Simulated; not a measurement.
# Ra (Im-3m): further runs

One crystal, Ra, is run at these levels: revPBE+D3(BJ), PBE exchange only, PBE; tasks: single point, atomic charges.

Program: an electronic-structure code. These are calculated values, not measurements. Logs are shortened: lines on timing, memory, paths and dates and some standing lists are left out, and cuts for length are marked.

## Step 1: The crystal as given

Symmetry: Im-3m, No. 229, cubic system. The conventional cell has a = 5.148 Å, b = 5.148 Å, c = 5.148 Å, α = 90.00°, β = 90.00°, γ = 90.00°. Ra (site symmetry m-3m) has 8 Ra at 4.46 Å as nearest neighbours.

## Step 2: Single point, revPBE+D3(BJ), spin-orbit coupling, no magnetisation (cell strained at random at fixed volume)

Input file input.yaml:

```yaml
crystal:
  lattice:
    - [-2.583403, 2.60771, 2.602647]
    - [2.552196, -2.570159, 2.53389]
    - [2.580685, 2.567442, -2.565096]
  atoms:
    - { symbol: Ra, position_ang: [-0.0738746509, 0.0229017922, -0.0487555719] }
kpoints:
  mp_grid: { grid: [5, 5, 5] }
scf:
  occupations: { method: methfessel_paxton, width: 0.05 }
hamiltonian:
  xc: revpbe
  dispersion: d3bj
  pseudopotentials: { kind: all_electron, lapw: { basis_error: 0.001 } }
magnetization:
  noncollinear: true
  spin_orbit: true
output:
  forces: true
  stress: true
  eigenvalues: true
```

Potentials or basis: all-electron LAPW, relativistic spinors.

On the command line:

```console
> dft run input.yaml --threads 1 --pin off --max-ram 2560MiB --backend cpu --events-out ev --progress --plain --runs-dir out
```

Standard output:

```text
Warning: RAYON_NUM_THREADS=1 ignored (pool sized by the plan → 1); use --threads N
LAPW: plane waves up to 4.376 Å⁻¹, error target 1.0e-3 eV per atom; Dirac's equation on spinors; Ra in spheres of 2.210 Å, 26 of its electrons in bands (how accurate: hamiltonian.pseudopotentials.lapw.basis_error, Limitations)
Engine: dft, x86_64-unknown-linux-gnu
Pseudopotentials: kind: all_electron
Pseudopotential: Ra, LAPW, valence charge 26, lapw/all_electron/dirac/gaussian/Ra, Dirac's equation, gaussian nucleus
Functional definition: revPBE
  parameter kappa = 1.245
  parameter beta = 0.06672455060314922
  exchange = pbe_x(kappa = kappa, mu = beta*pi^2/3)
  correlation = pbe_c(beta = beta)
non-collinear run that drives no moment, with spin-orbit: no starting moment large enough to seed its density (crystal.atoms[].spin), no starting occupations that ask for one, no magnetisation constraint and no magnetic field, so the semilocal B_xc is pinned to zero
Crystal: 1 atoms, lattice volume = 68.216 Å³
Basis set: ecut = 72.9659718224801 eV, 87 PW (Γ), exchange–correlation at level 2
Bands: 34, of which v1, the nominal top of the filled ones, is band 26 counted from 1 (25 counted from 0)
Symmetry: 2 space group operations + 2 with time reversal
Magnetic group: BNS 2.5 (UNI 5), of the structure as read, at distance tolerance 4.1e-5 Å
k-points: 63 of 125
Non-local potential: Ra, projectors of the file, none
Initial density: superposition of atomic densities (chi_scale 0.1, normalization cell)
Initial wavefunctions: plane waves of lowest kinetic energy (no species holds an atomic orbital)
Functional: x = revpbe(κ = 1.245, μ = 0.2195149727645171), c = pbe(β = 0.06672455060314922)
iter 1 solved again at ethr=2.67e-5 eV; its pass at ethr=1.00e-1 eV (dr2=6.94e-3 eV) is discarded
SCF iter   1: F=—  HF=-681360.160621 eV  |F-HF|=—  |Δ(HF+E_count)|=         —  Δρ=2.30e-3  dr2=7.01e-3  dr2_m=0.00e0 (ungated)  ethr=2.67e-5  |M|=0.00e0 ∫|m|=0.00e0 μB  β_m=0.30  ⟨swp⟩=6.5  Hψ=15313  notcnv=0
preconditioner: auto → Kerker (q_TF=auto, 2.323 Å⁻¹)  [metal: Δε(μ)=0.001 eV  Ē_g=3.154 eV  σ=0.050 eV  W_gap=0.02  n_scr=12 (ndim 8)  ℏωp=6.4 eV  f_vac=0.000  D(μ)=3.50/eV (n_scr^D=42)]
spin=Noncollinear: Kerker preconditioning applied to the charge; magnetization (m_x, m_y, m_z) channels mix plain (no charge-response kernel on spin).
SCF iter   2: F=—  HF=-681360.160198 eV  |F-HF|=—  |Δ(HF+E_count)|=   4.22e-4  S|Δr|=    0.00e0  Δρ=1.96e-3  dr2=5.27e-3  dr2_m=0.00e0 (ungated)  ethr=2.67e-5  |M|=0.00e0 ∫|m|=0.00e0 μB  β_m=0.57  ⟨swp⟩=2.0  Hψ=6810  notcnv=0
SCF iter   3: F=—  HF=-681360.162211 eV  |F-HF|=—  |Δ(HF+E_count)|=   2.01e-3  S|Δr|=    0.00e0  Δρ=1.13e-3  dr2=1.95e-3  dr2_m=0.00e0 (ungated)  ethr=2.03e-5  |M|=0.00e0 ∫|m|=0.00e0 μB  β_m=0.78  ⟨swp⟩=2.0  Hψ=6788  notcnv=0
SCF iter   4: F=—  HF=-681360.163140 eV  |F-HF|=—  |Δ(HF+E_count)|=   9.29e-4  S|Δr|=    0.00e0  Δρ=4.13e-4  dr2=3.13e-4  dr2_m=0.00e0 (ungated)  ethr=7.51e-6  |M|=0.00e0 ∫|m|=0.00e0 μB  β_m=0.81  ⟨swp⟩=2.4  Hψ=6753  notcnv=0
SCF iter   5: F=—  HF=-681360.163186 eV  |F-HF|=—  |Δ(HF+E_count)|=   4.55e-5  S|Δr|=    0.00e0  Δρ=1.42e-4  dr2=3.32e-5  dr2_m=0.00e0 (ungated)  ethr=1.20e-6  |M|=0.00e0 ∫|m|=0.00e0 μB  β_m=0.87  ⟨swp⟩=3.0  Hψ=6942  notcnv=0
SCF iter   6: F=—  HF=-681360.163189 eV  |F-HF|=—  |Δ(HF+E_count)|=   3.81e-6  S|Δr|=    0.00e0  Δρ=7.04e-5  dr2=6.77e-6  dr2_m=0.00e0 (ungated)  ethr=1.28e-7  |M|=0.00e0 ∫|m|=0.00e0 μB  β_m=0.93  ⟨swp⟩=2.0  Hψ=6810  notcnv=0
iter 7 solved again at ethr=1.54e-9 eV; its pass at ethr=2.61e-8 eV (dr2=4.00e-7 eV) is discarded
SCF iter   7: F=—  HF=-681360.163190 eV  |F-HF|=—  |Δ(HF+E_count)|=   1.02e-6  S|Δr|=    0.00e0  Δρ=1.77e-5  dr2=3.99e-7  dr2_m=0.00e0 (ungated)  ethr=1.54e-9  |M|=0.00e0 ∫|m|=0.00e0 μB  β_m=0.97  ⟨swp⟩=2.0  Hψ=11037  notcnv=0
SCF iter   8: F=-681360.163191 eV  HF=-681360.163191 eV  |F-HF|=2.40e-8  |Δ(HF+E_count)|=   2.68e-7  S|Δr|=    0.00e0  Δρ=4.52e-6  dr2=1.42e-8  dr2_m=0.00e0 (ungated)  ethr=1.53e-9  |M|=0.00e0 ∫|m|=0.00e0 μB  ⟨swp⟩=3.0  Hψ=6942  notcnv=0
SCF 1 converged in 8 iterations: F = -681360.163191 eV  dr2 = 1.42e-8
SCF converged after 8 iterations
Stability not checked: this state was not tested for a lower state beside it, because cold or Methfessel-Paxton smearing, or corrected tetrahedra, fill the levels in a way that the test cannot read (fill_not_monotonic; see scf.lower_state_search)
Magnetization: |M| = 0.0000 μB,  M = (+0.0000, +0.0000, +0.0000) μB
Absolute magnetization: 0.0000 μB (∫|m|)
  site 0: m = (+0.0000, +0.0000, +0.0000) μB, |m| = 0.0000 μB  (R = 2.21 Å)
Free energy (F): -681360.163191 eV
Harris-Foulkes:  -681360.163191 eV  (|F-HF|=2.40e-8)
Internal energy: -681360.161873 eV  (E = F + TS)
E sigma→0 (E₀):  -681360.162861 eV
Entropy (-TS):   -0.001318 eV (-1.318 meV/atom)
Fermi energy:    9.107939 eV
Step filling:    the computed levels leave a gap of 0.0013 eV = 0.0 smearing widths at the electron count; against every level under it full and every level over it empty, smearing changes F+E_penalty+E_count by -0.958 meV and its σ→0 estimate by -0.628 meV
--- Per-component energies (eV) ---
  E_band       = -1499.959363
  E_kinetic    = 815336.385223
  E_xc         = -12030.298175
  E_electrostatic = -1484665.935100  (all electrons and nuclei)
  E_disp       = -0.313821  (pairwise vdW)
  E_smearing   = -0.001318  (= −TS)
  E_closure    = 0.000000  (closes the sum)
  E_atoms      = -681358.668240  (free atoms, spherical and without spin; not in F)
  Σ components = -681360.163191   (vs F -681360.163191, Δ=0.00e0)
  Basis errors (estimates in eV, not in F): energy 3.0e-4 per atom: plane waves 2.7e-4 (1.5e-4 summed), levels above the bands 0.0e0, relativity 4.4e-7, radial functions 2.4e-5, core shells 3.1e-9; eigenvalues (radial functions only) 9.0e-7; not estimated: angular momenta, meshes, grids; target (lapw.basis_error) 1.0e-3; muffin-tin radii Ra 2.210 Å
--- Forces (eV/Å), atoms counted from 1 ---
  atom   1  Ra     0.00000000     0.00000000     0.00000000
  max |Σ_I F_I| component: 0.00e0 eV/Å
--- Stress (GPa, compression-positive) ---
       -0.083675       0.019824       0.065005
        0.019824      -0.102743      -0.077887
        0.065005      -0.077887      -0.088154
  P = ⅓ Tr σ = -0.0915 GPa (-0.915 kbar)
--- Band table (eV; the first three rows and the last of 63) ---
  k-point 0: bands = ["-174.9354", "-174.9354", "-135.9063", "-135.9063", "-135.9047", "-135.9047", "-58.9400", "-58.9400", "-58.9383", "-58.9383", "-53.3970", "-53.3970", "-53.3940", "-53.3940", "-53.3935", "-53.3935", "-21.5681", "-21.5681", "-7.5002", "-7.5002", "-1.7578", "-1.7578", "-1.7442", "-1.7442", "5.9319", "5.9319", "11.1175", "11.1175", "11.1892", "11.1892", "11.4050", "11.4050", "12.7376", "12.7376"]
  k-point 1: bands = ["-174.9354", "-174.9354", "-135.9063", "-135.9063", "-135.9047", "-135.9047", "-58.9399", "-58.9399", "-58.9383", "-58.9383", "-53.3970", "-53.3970", "-53.3939", "-53.3939", "-53.3935", "-53.3935", "-21.5577", "-21.5577", "-7.5449", "-7.5449", "-1.9725", "-1.9725", "-1.7926", "-1.7926", "6.6989", "6.6989", "10.5558", "10.5558", "10.6370", "10.6370", "11.9919", "11.9919", "12.2960", "12.2960"]
  k-point 2: bands = ["-174.9354", "-174.9354", "-135.9063", "-135.9063", "-135.9047", "-135.9047", "-58.9399", "-58.9399", "-58.9383", "-58.9383", "-53.3970", "-53.3970", "-53.3939", "-53.3939", "-53.3935", "-53.3935", "-21.5407", "-21.5407", "-7.6174", "-7.6174", "-2.2829", "-2.2829", "-1.8571", "-1.8571", "7.8799", "7.8799", "10.0325", "10.0325", "10.2060", "10.2060", "12.6825", "12.6825", "12.9296", "12.9296"]
  k-point 62: bands = ["-174.9354", "-174.9354", "-135.9063", "-135.9063", "-135.9047", "-135.9047", "-58.9399", "-58.9399", "-58.9383", "-58.9383", "-53.3970", "-53.3970", "-53.3939", "-53.3939", "-53.3935", "-53.3935", "-21.5447", "-21.5447", "-7.6006", "-7.6006", "-2.1839", "-2.1839", "-1.8903", "-1.8903", "7.8338", "7.8338", "9.8649", "9.8649", "10.2060", "10.2060", "12.1486", "12.1486", "13.2542", "13.2542"]
```

Run time: 42 s. Hardware: 1 thread of Intel Xeon Platinum 8375C at 2.90GHz (Ice Lake), shared host; peak memory 0.36 GiB.

What came out:

```yaml
Free_energy: -681360.1632 eV
Pressure: -0.1 GPa
Band_gap_on_the_k_mesh: none (metal or under the smearing width)
```

Stress tensor (GPa, compression positive):
```
-0.08  0.02  0.07
 0.02 -0.10 -0.08
 0.07 -0.08 -0.09
```

Caveat: the k mesh is thin for a metal, which can move the energy by tens of meV per atom; pairwise dispersion overbinds metals, which lowers pressure and volume.

## Step 3: Single point, PBE exchange only (volume scaled by 1.15)

Input file input.yaml:

```yaml
crystal:
  lattice: { a: 5.39350582, b: 5.39350582, c: 5.39350582, alpha: 90.0, beta: 90.0, gamma: 90.0 }
  space_group: 229
  setting: { hermann_mauguin: Im-3m }
  reduce_to_primitive: true
  atoms:
    - { symbol: Ra, position: [0.0, 0.0, 0.0] }
kpoints:
  mp_grid: { grid: [7, 7, 7] }
scf:
  occupations: { method: fermi_dirac, width: 0.1 }
hamiltonian:
  xc: { exchange: pbe, correlation: none }
  pseudopotentials: { kind: all_electron, lapw: { basis_error: 0.001 } }
output:
  forces: true
  stress: true
  eigenvalues: true
  xc_energy_on_converged_density: [lda, pbe, pbesol]
```

Potentials or basis: all-electron LAPW, scalar-relativistic.

On the command line:

```console
> dft run input.yaml --threads 1 --pin off --max-ram 2560MiB --backend cpu --events-out ev --progress --plain --runs-dir out
```

Run time: 2.1 s. Hardware: 1 thread of Intel Xeon Platinum 8375C at 2.90GHz (Ice Lake), shared host; peak memory 0.24 GiB.

The run converged. Its results:

- Free energy: -679131.4453 eV
- Pressure: 1.3 GPa
- Band gap on the k mesh: none (metal or under the smearing width)

Levels at points of the mesh, in eV from the Fermi level:
| k point | band 8 | band 9 | band 10 | band 11 | band 12 | band 13 |
| --- | --- | --- | --- | --- | --- | --- |
| (0.00, 0.00, 0.00) | -12.60 | -12.60 | -3.02 | 1.88 | 1.88 | 1.88 |

Caveat: spin-orbit coupling is left out, which moves the levels of the heavy elements.

[end of part 1 of 2]
